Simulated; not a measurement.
CrB under strain

The calculation used DFT PBEsol, scalar-relativistic, plane waves, PAW. Settings: 420 eV cutoff, 12×6×12 k-mesh, Gaussian smearing of 0.10 eV, no spin polarisation.

The relaxed crystal:

```
CELL_PARAMETERS angstrom
2.89339 0.00000 0.00000
0.00000 7.77349 0.00000
0.00000 0.00000 2.89365
ATOMIC_POSITIONS crystal
Cr 0.50000 0.64546 0.75000
Cr 0.00000 0.85454 0.25000
Cr 0.00000 0.14546 0.75000
Cr 0.50000 0.35454 0.25000
B 0.50000 0.93477 0.75000
B 0.00000 0.56523 0.25000
B 0.00000 0.43477 0.75000
B 0.50000 0.06523 0.25000
```

Deformation: uniaxial strain along c, with the lengths of a and b and the atoms relaxed and the angles held, all within the symmetry that the strain leaves. Energies are extrapolated to zero smearing.

```csv
strain (%),ΔE (meV/atom),a (Å),b (Å),c (Å)
-6.0,53.6,2.959,7.848,2.720
-4.0,23.2,2.932,7.827,2.778
-2.0,5.7,2.911,7.801,2.836
+0.0,0.0,2.893,7.773,2.894
+2.0,5.3,2.877,7.748,2.952
+4.0,20.5,2.861,7.724,3.009
+6.0,44.2,2.845,7.701,3.067
```

Question: What stiffness (1/V) d²E/dε² at zero strain does a cubic fit over all points give?

Answer: A cubic fit gives (1/V) d²E/dε² = 535 GPa at zero strain (Young's modulus along this axis, angles held).

Question: How does the free axis a answer a small strain?

Answer: Between the innermost points its strain is -0.30 times the applied one.

Wall times with 8 atoms in the input, where recorded: PBEsol single point, 30 s; PBEsol cell relaxation (6 runs), 2.8 to 4.9 min each. They ran on one thread of Arm Neoverse V1. Launch command: `dft run input.yaml --threads 1 --pin off --max-ram 2560MiB --backend cpu --events-out ev --progress --plain --runs-dir out`. Each time covers all that its run computed. The hosts were shared with other jobs. The program was a development build.
